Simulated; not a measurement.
HgPt: frozen-core PAW against all-electron methods

```
Hg Pt
1.0
     3.02366    0.00000    0.00000
     0.00000    3.02366    0.00000
     0.00000    0.00000    3.98766
Hg Pt
1 1
Direct
  0.00000 0.00000 0.00000
  0.50000 0.50000 0.50000
```

Atom numbers follow the list: Hg1, Pt2.

Conventional cell: a = 3.024 Å, b = 3.024 Å, c = 3.988 Å, α = 90.00°, β = 90.00°, γ = 90.00°. Hg (atom 1) is surrounded by 8 Pt at 2.92 Å and 4 Hg at 3.02 Å. Pt (atom 2) has 8 Hg at 2.92 Å and 4 Pt at 3.02 Å as nearest neighbours.

Structure from Materials Project entry mp-623 (possibly hypothetical), not relaxed further.

Spin–orbit coupling is left out, though it moves levels of the heavy atoms by tenths of an eV or more.

Levels of theory: DFT, PBE, PAW with the program's default frozen-core files, scalar-relativistic; DFT, PBE, all-electron PAW with datasets made for the crystal, scalar-relativistic; DFT, PBE, all-electron LAPW, scalar-relativistic.

For PAW: a Γ-centred 12×12×9 k mesh, Fermi–Dirac smearing of 0.05 eV, cutoff 420 eV, no spin polarisation. The crystal-made all-electron datasets (AE datasets) take a cutoff of 260 eV at this cell. LAPW targets a basis error of 1 meV/atom. The runs share mesh, smearing and spin set-up. Plane-wave (PAW) pressures include the program's estimate of the Pulay term.

Stress and pressure are positive in compression.

Spin–orbit coupling is left out, which moves gradients at and beside heavy atoms by some per cent and at worst by a factor of two.

In a metal, gradients converge slowly with the k mesh: the values move by tens of per cent from one mesh to another, at times in sign, so only the comparison on one mesh counts.

Levels count from the Fermi level.

| quantity | PAW | AE datasets | LAPW |
| --- | --- | --- | --- |
| pressure (GPa) | -1.32 | -1.35 | -1.35 |
| stress xx (GPa) | -1.12 | -1.15 | -1.15 |
| stress zz (GPa) | -1.72 | -1.74 | -1.74 |
| highest filled level at A (eV) | -1.537 | -1.535 | -1.535 |
| lowest empty level at A (eV) | 0.057 | 0.057 | 0.057 |
| highest filled level at Γ (eV) | -0.771 | -0.771 | -0.771 |
| lowest empty level at Γ (eV) | 1.442 | 1.441 | 1.441 |
| highest filled level at Z (eV) | -0.890 | -0.891 | -0.891 |
| lowest empty level at Z (eV) | 12.957 | 12.957 | 12.957 |
| field gradient Vzz at Hg1 (10²¹ V/m²) | -10.66 | -10.59 | – |
| field gradient Vzz at Pt2 (10²¹ V/m²) | ? | ? | – |

Problem. Give the missing entry: row "field gradient Vzz at Pt2 (10²¹ V/m²)", column "PAW".

Solution. 9.52.

Problem. Fill in "AE datasets" for the row "field gradient Vzz at Pt2 (10²¹ V/m²)".

Solution. 9.74.

Timing: 3 timed runs behind this (inputs of 2 atoms) needed 12 to 43 s of wall time each, on one thread of Intel Xeon 6975P-C (Granite Rapids). Launch command: `dft run input.yaml --threads 1 --pin off --max-ram 2048MiB --backend cpu --events-out ev --progress --plain --runs-dir out`. The hosts were shared, so the times are rough. The program was a development build.
